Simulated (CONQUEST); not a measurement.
## SnS: single point with PBE

The system is SnS.

```xyz
8
Lattice="3.9870 0.0000 0.0000 0.0000 4.3340 0.0000 0.0000 0.0000 11.2000" Properties=species:S:1:pos:R:3 pbc="T T T"
Sn    2.9920    3.7861    9.8261
Sn    1.0199    1.6405    6.9326
Sn    2.9746    2.7168    4.2721
Sn    1.0058    0.4986    1.3431
S     2.9579    2.2830    1.7082
S     0.9769    0.0696    3.8696
S     2.9502    4.1932    7.2546
S     1.0391    2.0838    9.5897
```

The cell isn't the ideal one: atoms moved at random, drawn with an rms of 0.05 Å.

```yaml
Program: CONQUEST 1.3
Task: single point
Functional: PBE
Potentials_or_basis: PseudoDojo NC PBE, DZP, grid cutoff 120 Ha
k_mesh: 7 × 6 × 3
Occupations: fermi-dirac, width 0.05 eV
Spin: no spin polarisation
Solver: diagonalisation
SCF_tolerance: 1e-06
```

```yaml
Pressure: 3.7 GPa
Largest_force: 0.813 eV/Å
Band_gap_on_the_k_mesh: 0.94 eV, indirect (least direct gap 1.03 eV)
Mulliken_charges: Sn +0.58, +0.55, +0.57; S -0.56, -0.59, -0.57 e
```

Forces in eV/Å, atoms in the order of the input:
```
Sn   0.136  0.412  0.534
Sn  -0.151  0.093 -0.018
Sn   0.003 -0.347  0.257
Sn  -0.096  0.008 -0.643
S    0.123 -0.007 -0.345
S   -0.012  0.357  0.730
S    0.224 -0.034 -0.336
S   -0.236 -0.479 -0.170
```

Stress tensor (GPa, compression positive):
```
 3.68  0.17 -0.05
 0.17  3.04 -0.14
-0.05 -0.14  4.33
```

Levels at points of the mesh, in eV from the valence-band top:
| k point | band 36 | band 37 | band 38 | band 39 | band 40 | band 41 | band 42 | band 43 | band 44 | band 45 |
| --- | --- | --- | --- | --- | --- | --- | --- | --- | --- | --- |
| (0.00, 0.00, 0.00) | -2.11 | -1.87 | -1.18 | -0.79 | -0.48 | 0.94 | 2.83 | 2.95 | 3.17 | 3.40 |
| (0.00, 0.50, 0.00) | -1.73 | -1.03 | -0.88 | -0.18 | -0.05 | 1.48 | 1.54 | 2.00 | 2.06 | 2.17 |

Run time: 87 s on 1 thread of INTEL(R) XEON(R) PLATINUM 8581C CPU @ 2.30GHz (Emerald Rapids) (shared host), peak memory 1.3 GiB.

Caveat: Mulliken charges move with the basis; spin-orbit coupling is left out, which moves the levels of the heavy elements; an odd mesh through Γ misses points on the zone boundary, where band edges often lie; the basis of atomic orbitals isn't converged, which shifts pressures, moduli and gaps.
